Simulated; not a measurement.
The system is MgAl2C2.

```xyz
5
Lattice="3.3770 0.0000 0.0000 -1.6885 2.9246 0.0000 0.0000 0.0000 5.8170" Properties=species:S:1:pos:R:3 pbc="T T T"
Al    1.6885    0.9749    3.6222
Al    0.0000    1.9497    2.1948
Mg    0.0000    0.0000    0.0000
C     1.6885    0.9749    1.5438
C     0.0000    1.9497    4.2732
```

```yaml
Program: an electronic-structure code
Task: relaxation of cell and atoms
Functional: r2SCAN
Dispersion: rVV10
Potentials_or_basis: built-in PAW
Cutoff: "500 eV (not typed: the program's choice for these potentials)"
k_mesh: 9 × 9 × 5
Occupations: fermi-dirac, width 0.05 eV
Spin: no spin polarisation
```

At the start: volume 11.49 Å³/atom.

Question: Where does the relaxation end?

Answer: It ends after 7 steps and the volume is 11.35 Å³/atom (-1.2 %); space group P-3m1 (No. 164, to 0.05 Å).

The path:
```
step  energy change (eV)  largest force (eV/Å)  volume (Å³)
   1              0.0000                3.1308        57.45
   2             -0.3556                1.0035        56.20
   3             -0.4612                0.5468        56.55
   4             -0.4994                0.1876        56.69
   5             -0.5041                0.0252        56.74
   6             -0.5042                0.0004        56.75
   7             -0.5041                0.0004        56.75
```

Final structure:
```cif
data_structure
_symmetry_space_group_name_H-M 'P 1'
_symmetry_Int_Tables_number 1
_cell_length_a 3.3696
_cell_length_b 3.3696
_cell_length_c 5.7716
_cell_angle_alpha 90.000
_cell_angle_beta 90.000
_cell_angle_gamma 120.000
_cell_volume 56.75
loop_
_atom_site_label
_atom_site_type_symbol
_atom_site_fract_x
_atom_site_fract_y
_atom_site_fract_z
_atom_site_occupancy
Al1 Al 0.66667 0.33333 0.64965 1
Al2 Al 0.33333 0.66667 0.35035 1
Mg1 Mg 0.00000 0.00000 0.00000 1
C1 C 0.66667 0.33333 0.26984 1
C2 C 0.33333 0.66667 0.73016 1
```

Caveat: the plane-wave basis is chosen anew once the cell has moved, so the energies of steps on either side of that aren't comparable; the PAW data sets come from PBE, with cores solved anew for the run's functional, which leaves a small shift of forces and pressure.

Run time: the run behind this (5 atoms in its input) took 46 s (wall time) on 2 threads of Intel Xeon Platinum 8259CL (Skylake/Cascade Lake), with a peak memory of 0.66 GiB. Command: `dft run input.yaml --threads 2 --pin off --max-ram 5632MiB --backend cpu --events-out ev --progress --plain --runs-dir out`. The host was shared with other jobs. The program was a development build.
